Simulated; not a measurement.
Crystal: NiPt.

```
CELL_PARAMETERS angstrom
2.70994 0.00000 0.00000
0.00000 2.70994 0.00000
0.00000 0.00000 3.57832
ATOMIC_POSITIONS crystal
Pt 0.00000 0.00000 0.00000
Ni 0.50000 0.50000 0.50000
```

The cell comes from a database or a generator and needn't be the stable form of this composition.

Base run:

| Item | Value |
| --- | --- |
| Program | unnamed code |
| Functional | PBE |
| Potentials or basis | built-in PAW |
| Cutoff | 420 eV (not typed: the program's choice for these potentials) |
| k mesh | 10 × 10 × 8 |
| Occupations | fermi-dirac, width 0.05 eV |
| Spin | no spin polarisation |

Its results: band gap on the k mesh none (metal or under the smearing width); pressure 3.0 GPa.

Q: The run is repeated on the same cell with these changes: spin from no spin polarisation to collinear spin, ferromagnetic start. What comes out?

A: Band gap on the k mesh none (metal or under the smearing width); pressure 4.8 GPa; net moment 1.11 μB per cell; site moments Pt +0.37; Ni +0.77 μB.

Of two timed runs behind this (PBE single point; inputs of 2 atoms), the shorter took 3.3 s of wall time and the longer 9.2 s, on 2 threads of Arm Neoverse V1. The hosts were shared with other jobs. The program was a development build.
